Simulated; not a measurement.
Relaxing Zr₅Sb₃

The calculation used an electronic-structure code, DFT PBE, scalar-relativistic, plane waves, PAW. Cutoff 420 eV, Γ-centred k mesh, Gaussian smearing, no spin polarisation in the final step.

A relaxed cell is given with its space group left out.

```
CELL_PARAMETERS angstrom
8.50063 0.00000 0.00000
-4.25031 7.36176 0.00000
0.00000 0.00000 5.78724
ATOMIC_POSITIONS crystal
Zr 0.25350 0.00000 0.25000
Zr 0.25350 0.25350 0.75000
Zr 0.00000 0.74650 0.75000
Zr 0.00000 0.25350 0.25000
Zr 0.74650 0.74650 0.25000
Zr 0.74650 0.00000 0.75000
Zr 0.33333 0.66667 0.00000
Zr 0.66667 0.33333 0.50000
Zr 0.66667 0.33333 0.00000
Zr 0.33333 0.66667 0.50000
Sb 0.61271 0.00000 0.25000
Sb 0.61271 0.61271 0.75000
Sb 0.00000 0.38729 0.75000
Sb 0.00000 0.61271 0.25000
Sb 0.38729 0.38729 0.25000
Sb 0.38729 0.00000 0.75000
```

Energies over the elements count from the elements' standard structures at the same level, with no empirical corrections.

**Question.** What space group does it have?

**Answer.** P6_3/mcm (No. 193). Conventional cell: a = 8.501 Å, c = 5.787 Å. Zr on Wyckoff site g (6 atoms of the primitive cell) is coordinated by 5 Sb at 2.90–3.11 Å and 10 Zr at 3.54–3.73 Å; around Zr on Wyckoff site d (4 atoms of the primitive cell) lie 2 Zr at 2.89 Å, 6 Sb at 3.01 Å and 6 Zr at 3.54 Å; around Sb lie 9 Zr at 2.90–3.11 Å and 2 Sb at 3.47 Å.

**Question.** What is its formation energy per atom?

**Answer.** -0.68 eV/atom.

**Question.** Is it a metal?

**Answer.** Yes, bands cross the Fermi level on the 6×6×8 mesh.

The final run used a 6×6×8 mesh on its 16-atom cell and 0.10 eV smearing. The k mesh leaves about 4 meV/atom of noise in metals. Spin–orbit coupling is left out.

Cost: 2 runs of about 5.8 core-minutes in all, on Intel Xeon 6975P-C (Granite Rapids) (shared hosts).